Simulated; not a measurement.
# SrNbO3 (Pm-3m): reference runs

How does SrNbO3 come out in PBEsol? The cell is run as given and disturbed.

All numbers are computed with an electronic-structure code; they aren't measurements. Logs are shortened: lines on timing, memory, paths and dates and some standing lists are left out, and cuts for length are marked.

## Step 1: Starting point

It takes space group Pm-3m (No. 221, cubic). The conventional cell has a = 4.070 Å, b = 4.070 Å, c = 4.070 Å, α = 90.00°, β = 90.00°, γ = 90.00°. Nb (site symmetry m-3m) has 6 O at 2.03 Å as nearest neighbours. Sr (site symmetry m-3m) has 12 O at 2.88 Å as nearest neighbours. Around O (site symmetry 4/mmm) lie 2 Nb at 2.03 Å.

The cell comes from a database or a generator and needn't be the stable form of this composition.

## Step 2: Single point, PBEsol

The input, input.yaml:

```yaml
crystal:
  lattice:
    - [4.0696897567, 0.0, 0.0]
    - [0.0, 4.0696897567, 0.0]
    - [0.0, 0.0, 4.0696897567]
  atoms:
    - { symbol: Nb, position: [0.0, 0.0, 0.0] }
    - { symbol: Sr, position: [0.5, 0.5, 0.5] }
    - { symbol: O, position: [0.5, 0.0, 0.0] }
    - { symbol: O, position: [0.0, 0.0, 0.5] }
    - { symbol: O, position: [0.0, 0.5, 0.0] }
hamiltonian:
  xc: pbesol
  pseudopotentials: { kind: paw }
kpoints:
  mp_grid: { grid: [7, 7, 7] }
scf:
  occupations: { method: fermi_dirac, width: 0.05 }
output:
  forces: true
  stress: true
  eigenvalues: true
```

Potentials or basis: built-in PAW.

Started as:

```
$ dft run input.yaml --threads 2 --pin off --max-ram 5632MiB --backend cpu --events-out ev --progress --plain --runs-dir out
```

The log of the run:

```text
Warning: RAYON_NUM_THREADS=2 ignored (pool sized by the plan → 2); use --threads N
Engine: dft, aarch64-unknown-linux-gnu
Pseudopotentials: kind: paw
Pseudopotential: Nb, paw, valence charge 13, recommended cutoff 420 eV (normal), Nb.paw
Pseudopotential: Sr, paw, valence charge 10, recommended cutoff 420 eV (normal), Sr.paw
Pseudopotential: O, paw, valence charge 6, recommended cutoff 420 eV (normal), O.paw
Functional definition: PBEsol
  exchange = pbesol_x
  correlation = pbesol_c
Crystal: 5 atoms, lattice volume = 67.404 Å³
Basis set: ecut = 420 eV, 1357 PW (Γ), exchange–correlation on 60×60×60 points (8 copies of the dense FFT grid, shifted against one another)
Bands: 26, of which v1, the nominal top of the filled ones, is band 21 counted from 1 (20 counted from 0)
Symmetry: 48 space group operations
Space group: Pm-3m (ITA 221), of the structure as read, at distance tolerance 4.1e-5 Å
k-points: 20 of 343
Non-local potential: Nb, projectors of the file, l = 0: 3, l = 1: 2, l = 2: 2, l = 3: 1
Non-local potential: Sr, projectors of the file, l = 0: 3, l = 1: 2, l = 2: 2
Non-local potential: O, projectors of the file, l = 0: 2, l = 1: 2, l = 2: 1
PAW form: soft (Blöchl's): semilocal exchange-correlation on the pseudo side does not see the compensation charge
PAW frozen core: Nb, regenerated for the run's functional, and the local potential with it (the file was generated under x = pbe(κ = 0.804, μ = 0.2195149727645171), c = pbe(β = 0.06672455060314922))
PAW frozen core: Sr, regenerated for the run's functional, and the local potential with it (the file was generated under x = pbe(κ = 0.804, μ = 0.2195149727645171), c = pbe(β = 0.06672455060314922))
PAW frozen core: O, regenerated for the run's functional, and the local potential with it (the file was generated under x = pbe(κ = 0.804, μ = 0.2195149727645171), c = pbe(β = 0.06672455060314922))
PAW one-centre angular grid: Nb, 590 points (default); XC on 64 Gauss nodes
PAW one-centre angular grid: Sr, 110 points (default); XC on 64 Gauss nodes
PAW one-centre angular grid: O, 110 points (default); XC on 64 Gauss nodes
Initial density: superposition of atomic densities (neutral atoms: chi_scale 0, normalization atom), corrected by the library's trained network
Initial wavefunctions: pseudopotential atomic-orbital guess
Functional: x = pbesol(κ = 0.804, μ = 0.12345679012345678), c = pbesol(β = 0.046)
SCF iter   1: F=—  HF=-9677.171529 eV  |F-HF|=—  |Δ(HF+E_count)|=         —  Δρ=1.68e-2  dr2=1.58e-1  ethr=1.77e-3  ⟨swp⟩=6.8  Hψ=2705  notcnv=0
preconditioner: auto → Kerker (q_TF=auto, 2.511 Å⁻¹)  [metal: Δε(μ)=0.093 eV  Ē_g=13.094 eV  σ=0.050 eV  W_gap=0.38  n_scr=18 (ndim 8)  ℏωp=25.2 eV  f_vac=0.003  D(μ)=1.15/eV (n_scr^D=6)]
SCF iter   2: F=—  HF=-9677.133139 eV  |F-HF|=—  |Δ(HF+E_count)|=   3.84e-2  Δρ=2.84e-3  dr2=4.94e-3  ethr=3.85e-4  ⟨swp⟩=2.0  Hψ=964  notcnv=0  defer=9
SCF iter   3: F=—  HF=-9677.132441 eV  |F-HF|=—  |Δ(HF+E_count)|=   6.98e-4  Δρ=1.54e-3  dr2=2.08e-3  ethr=1.21e-5  ⟨swp⟩=2.2  Hψ=706  notcnv=0  defer=9
SCF iter   4: F=—  HF=-9677.132009 eV  |F-HF|=—  |Δ(HF+E_count)|=   4.32e-4  Δρ=4.60e-4  dr2=1.98e-4  ethr=5.08e-6  ⟨swp⟩=2.4  Hψ=775  notcnv=0  defer=9
SCF iter   5: F=—  HF=-9677.131972 eV  |F-HF|=—  |Δ(HF+E_count)|=   3.74e-5  Δρ=9.95e-5  dr2=1.81e-5  ethr=4.83e-7  ⟨swp⟩=2.5  Hψ=721  notcnv=0  defer=9
SCF iter   6: F=—  HF=-9677.132025 eV  |F-HF|=—  |Δ(HF+E_count)|=   5.36e-5  Δρ=3.21e-5  dr2=1.11e-6  ethr=4.41e-8  ⟨swp⟩=2.2  Hψ=770  notcnv=0  defer=9
SCF iter   7: F=-9677.132025 eV  HF=-9677.132025 eV  |F-HF|=1.98e-9  |Δ(HF+E_count)|=   1.19e-7  Δρ=8.17e-6  dr2=3.02e-8  ethr=2.44e-10  ⟨swp⟩=6.8  Hψ=2790  notcnv=0
SCF 1 converged in 7 iterations: F = -9677.132025 eV  dr2 = 3.02e-8
SCF converged after 7 iterations
Free energy (F): -9677.132025 eV
Harris-Foulkes:  -9677.132025 eV  (|F-HF|=1.98e-9)
Internal energy: -9677.122971 eV  (E = F + TS)
E sigma→0 (E₀):  -9677.127498 eV
Entropy (-TS):   -0.009054 eV (-1.811 meV/atom)
Fermi energy:    12.874861 eV
--- Per-component energies (eV) ---
  E_band       = -182.689676
  E_kinetic    = 1162.829174
  E_local      = -2477.065078  (includes V_loc(G=0)·N_el)
  E_nonlocal   = 465.698193
  E_hartree    = 788.529931
  E_xc         = -565.620886
  E_vxc        = -655.752336  (∫ρ·V_xc dr)
  E_paw        = -6117.658453  (= ΣΔE_a)
  E_vpaw       = -255.470144  (= ΣTr[D̂ρ^β])
  E_aug_tail   = 0.007350  (compensation charges beyond the density's cutoff)
  E_ewald      = -2934.272123
  E_core_change = 0.428920  (= ΣΔE_core)
  E_smearing   = -0.009054  (= −TS)
  E_closure    = -0.000000  (closes the sum)
  Σ components = -9677.132025   (vs F -9677.132025, Δ=0.00e0)
--- Forces (eV/Å), atoms counted from 1 ---
  atom   1  Nb    -0.00000000     0.00000000    -0.00000000
  atom   2  Sr    -0.00000000     0.00000000     0.00000000
  atom   3  O      0.00000000    -0.00000000     0.00000000
  atom   4  O      0.00000000     0.00000000     0.00000000
  atom   5  O      0.00000000     0.00000000     0.00000000
  max |Σ_I F_I| component: 1.40e-29 eV/Å
--- Stress (GPa, compression-positive) ---
       -6.762005      -0.000000       0.000000
        0.000000      -6.762005      -0.000000
        0.000000      -0.000000      -6.762005
  P = ⅓ Tr σ = -6.7620 GPa (-67.620 kbar)
--- Band table (eV; the first three rows and the last of 20) ---
  k-point 0: bands = ["-43.6137", "-23.3695", "-19.8266", "-19.8266", "-19.8266", "-7.3836", "-6.8401", "-6.8401", "-5.3582", "-5.3582", "-5.3582", "7.3023", "7.3023", "7.3023", "8.3767", "8.3767", "8.3767", "9.0125", "9.0125", "9.0125", "11.7906", "11.7906", "11.7906", "14.4552", "14.6912", "14.6912"]
  k-point 1: bands = ["-43.6133", "-23.3677", "-19.8523", "-19.8256", "-19.8256", "-7.3915", "-6.8350", "-6.7538", "-5.3537", "-5.3537", "-5.2629", "6.9804", "7.2649", "7.2649", "8.1267", "8.1267", "8.2354", "8.3986", "8.9337", "8.9337", "11.8382", "12.3088", "12.3088", "14.8611", "14.9953", "15.0001"]
  k-point 2: bands = ["-43.6125", "-23.3637", "-19.9092", "-19.8235", "-19.8235", "-7.4963", "-6.8235", "-6.4218", "-5.3436", "-5.3436", "-5.0754", "6.0509", "7.1826", "7.1826", "7.5846", "7.6544", "7.6544", "7.9475", "8.8469", "8.8469", "11.9517", "13.3579", "13.3579", "15.5543", "15.6527", "15.8323"]
  k-point 19: bands = ["-43.6083", "-23.3370", "-19.9491", "-19.9488", "-19.9488", "-6.2148", "-6.0930", "-6.0930", "-5.4865", "-5.4865", "-5.3786", "5.1390", "5.1390", "5.4797", "5.7151", "5.7998", "5.7998", "9.3108", "9.3108", "9.3828", "15.1959", "15.3142", "15.3142", "16.1947", "16.1947", "16.3140"]
```

Wall time 2.3 s (2 threads of Arm Neoverse N1, shared host); peak memory 0.34 GiB.

What came out:

| Item | Value |
| --- | --- |
| Free energy | -9677.1320 eV |
| Pressure | -6.8 GPa |
| Band gap on the k mesh | none (metal or under the smearing width) |

Levels at points of the mesh, in eV from the Fermi level:
```csv
k point,band 18,band 19,band 20,band 21,band 22,band 23
"(0.00, 0.00, 0.00)",-3.86,-3.86,-3.86,-1.08,-1.08,-1.08
```

Caveat: the pressure holds a Pulay correction of +0.5 GPa for the finite cutoff; an odd number of electrons without spin polarisation forces a metal; a magnetic or distorted state may lie lower; the PAW data sets come from PBE, with cores solved anew for the run's functional, which leaves a small shift of forces and pressure.

## Step 3: Single point, PBEsol (atoms moved at random, drawn with an rms of 0.05 Å)

The input, input.yaml:

```yaml
crystal:
  lattice:
    - [4.0696897567, 0.0, 0.0]
    - [0.0, 4.0696897567, 0.0]
    - [0.0, 0.0, 4.0696897567]
  atoms:
    - { symbol: Nb, position: [0.000852, -0.009353, 0.006492] }
    - { symbol: Sr, position: [0.500788, 0.515094, 0.495185] }
    - { symbol: O, position: [0.509534, -0.015036, 0.004498] }
    - { symbol: O, position: [-0.005743, -0.002165, 0.503319] }
    - { symbol: O, position: [-0.01634, 0.500679, -0.011323] }
hamiltonian:
  xc: pbesol
  pseudopotentials: { kind: paw }
kpoints:
  mp_grid: { grid: [7, 7, 7] }
scf:
  occupations: { method: fermi_dirac, width: 0.05 }
output:
  forces: true
  stress: true
  eigenvalues: true
  write_density: true
  write_potential: true
  elf: true
  volumetric_format: npy
```

Potentials or basis: built-in PAW.

Started as:

```
$ dft run input.yaml --threads 2 --pin off --max-ram 5632MiB --backend cpu --events-out ev --progress --plain --runs-dir out
```

The log of the run:

```text
Warning: RAYON_NUM_THREADS=2 ignored (pool sized by the plan → 2); use --threads N
[... 8 set-up lines as earlier in the session ...]
Crystal: 5 atoms, lattice volume = 67.404 Å³
Basis set: ecut = 420 eV, 1357 PW (Γ), exchange–correlation on 60×60×60 points (8 copies of the dense FFT grid, shifted against one another)
Bands: 26, of which v1, the nominal top of the filled ones, is band 21 counted from 1 (20 counted from 0)
Symmetry: 1 space group operations
Space group: P1 (ITA 1), of the structure as read, at distance tolerance 4.1e-5 Å
k-points: 172 of 343 (time reversal used)
[... 6 set-up lines as earlier in the session ...]
[... 34 lines left out ...]
  E_vpaw       = -255.512068  (= ΣTr[D̂ρ^β])
  E_aug_tail   = 0.007339  (compensation charges beyond the density's cutoff)
  E_ewald      = -2931.870034
  E_core_change = 0.428920  (= ΣΔE_core)
  E_smearing   = -0.009137  (= −TS)
  E_closure    = 0.000000  (closes the sum)
  Σ components = -9677.056698   (vs F -9677.056698, Δ=0.00e0)
--- Forces (eV/Å), atoms counted from 1 ---
  atom   1  Nb    -0.03071413     0.63327474    -0.53758783
  atom   2  Sr     0.09299055    -0.11394166     0.11887832
  atom   3  O     -0.87318712     0.16546268     0.08244001
  atom   4  O      0.29997338    -0.09827706    -0.06085290
  atom   5  O      0.51092557    -0.58653188     0.39713181
  max |Σ_I F_I| component: 1.32e-5 eV/Å
--- Stress (GPa, compression-positive) ---
       -6.294576      -0.071288      -0.017097
       -0.071288      -6.141036      -0.056670
       -0.017097      -0.056670      -6.492367
  P = ⅓ Tr σ = -6.3093 GPa (-63.093 kbar)
--- Band table (eV; the first three rows and the last of 172) ---
  k-point 0: bands = ["-43.6196", "-23.3520", "-19.8433", "-19.8341", "-19.8307", "-7.3927", "-6.8502", "-6.8367", "-5.3425", "-5.3420", "-5.3282", "7.2542", "7.2841", "7.2955", "8.3395", "8.3533", "8.3715", "8.9497", "8.9912", "9.0104", "11.7943", "11.8195", "11.9033", "14.4416", "14.7029", "14.7407"]
  k-point 1: bands = ["-43.6193", "-23.3502", "-19.8593", "-19.8394", "-19.8330", "-7.3997", "-6.8389", "-6.7575", "-5.3404", "-5.3288", "-5.2400", "6.9577", "7.2156", "7.2574", "8.0791", "8.1117", "8.2268", "8.3959", "8.9110", "8.9361", "11.8861", "12.3049", "12.3661", "14.8464", "14.9988", "15.0355"]
  k-point 2: bands = ["-43.6185", "-23.3462", "-19.9153", "-19.8382", "-19.8309", "-7.5043", "-6.8224", "-6.4313", "-5.3299", "-5.3218", "-5.0509", "6.0369", "7.1172", "7.1646", "7.5072", "7.6495", "7.7068", "7.9612", "8.8355", "8.8584", "11.9995", "13.3380", "13.3826", "15.5536", "15.6495", "15.8486"]
  k-point 171: bands = ["-43.6171", "-23.3379", "-19.9639", "-19.8617", "-19.8514", "-7.3709", "-6.6753", "-6.2584", "-5.3562", "-5.1429", "-4.9842", "5.1946", "6.1092", "6.5355", "6.8314", "7.1773", "7.9510", "8.1854", "8.4191", "8.4491", "12.8873", "14.2571", "14.3190", "16.5736", "16.6592", "16.8403"]
```

v_z.tsv:

```text
# z_ang	v_es[eV]	v_tot[eV]
# format = dft-planar-average/11
# xc	pbesol
# density_cutoff_ev	1680
# datasets	Nb=:simpson_from_first_knot:soft:shift=-741135	Sr=:simpson_from_first_knot:soft:shift=-676267	O=:simpson_from_first_knot:soft:shift=-234619
# lattice	4.069689757	0.000000000	0.000000000
# lattice	0.000000000	4.069689757	0.000000000
# lattice	0.000000000	0.000000000	4.069689757
# sites	5
# site	41	0.003467376	-0.038063808	0.026420426
# site	38	2.038051794	2.096272776	2.015249322
# site	8	2.073645300	-0.061191855	0.018305465
# site	8	-0.023372228	-0.008810878	2.048352179
# site	8	-0.066498731	2.037608198	-0.046081097
0.000000	-4.573922e0	-1.893391e1
0.135656	-3.894124e0	-1.808367e1
0.271313	-1.894581e0	-1.557834e1
0.406969	9.918795e-1	-1.186654e1
0.542625	4.340805e0	-7.457819e0
0.678282	7.325708e0	-3.365962e0
[... 22 lines left out ...]
3.798377	-1.626238e0	-1.529094e1
3.934033	-3.762072e0	-1.794602e1
```

Run time: 39 s. Hardware: 2 threads of Arm Neoverse N1, shared host; peak memory 0.55 GiB.

Results:

```
Free energy            : -9677.0567 eV
Pressure               : -6.3 GPa
Largest force          : 0.893 eV/Å
Band gap on the k mesh : none (metal or under the smearing width)
```

Forces on the atoms (eV/Å):
```
Nb  -0.031  0.633 -0.538
Sr   0.093 -0.114  0.119
O   -0.873  0.165  0.082
O    0.300 -0.098 -0.061
O    0.511 -0.587  0.397
```

Stress tensor (GPa, compression positive):
```
-6.29 -0.07 -0.02
-0.07 -6.14 -0.06
-0.02 -0.06 -6.49
```

Levels at points of the mesh, in eV from the Fermi level:
| k point | band 17 | band 18 | band 19 | band 20 | band 21 | band 22 | band 23 | band 24 |
| --- | --- | --- | --- | --- | --- | --- | --- | --- |
| (0.00, 0.00, 0.00) | -4.51 | -3.93 | -3.89 | -3.87 | -1.08 | -1.06 | -0.98 | 1.56 |

Caveat: the pressure holds a Pulay correction of +0.5 GPa for the finite cutoff; an odd number of electrons without spin polarisation forces a metal; a magnetic or distorted state may lie lower; the PAW data sets come from PBE, with cores solved anew for the run's functional, which leaves a small shift of forces and pressure.
